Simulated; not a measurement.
## MnAu: the effect of functional

MnAu:

```
CELL_PARAMETERS angstrom
3.16440 0.00000 0.00000
0.00000 3.16440 0.00000
0.00000 0.00000 3.16440
ATOMIC_POSITIONS crystal
Au 0.00000 0.00000 0.00000
Mn 0.50000 0.50000 0.50000
```

The cell comes from a database or a generator and needn't be the stable form of this composition.

The cell isn't the ideal one: volume scaled by 0.96.

Alike in all runs:

- Program: an electronic-structure code
- Task: single point
- Potentials or basis: all-electron LAPW, scalar-relativistic
- Cutoff: 260 eV (chosen from the basis error)
- Basis error allowed: 0.001 eV/atom
- k mesh: 8 × 8 × 8
- Occupations: fermi-dirac, width 0.05 eV
- Spin: collinear spin, ferromagnetic start
- Starting moments: [0.0, 4.0] μB

Question: One run gave: pressure 6.5 GPa; moment 4.27 μB. Which functional did it use?
A. PBEsol
B. r2SCAN
C. LDA

Answer: B.

```csv
functional,pressure (GPa),moment (μB)
LDA,-7.7,3.87
PBEsol,-1.7,3.95
r2SCAN,6.5,4.27
```

Wall time of the runs with 2 atoms in the input: PBEsol single point, 20 s; LDA single point, 20 s; r2SCAN single point, 33 s. They ran on 2 threads of Arm Neoverse V1. Each time covers all that its run computed. The hosts were shared, so the times are rough. The program was a development build.
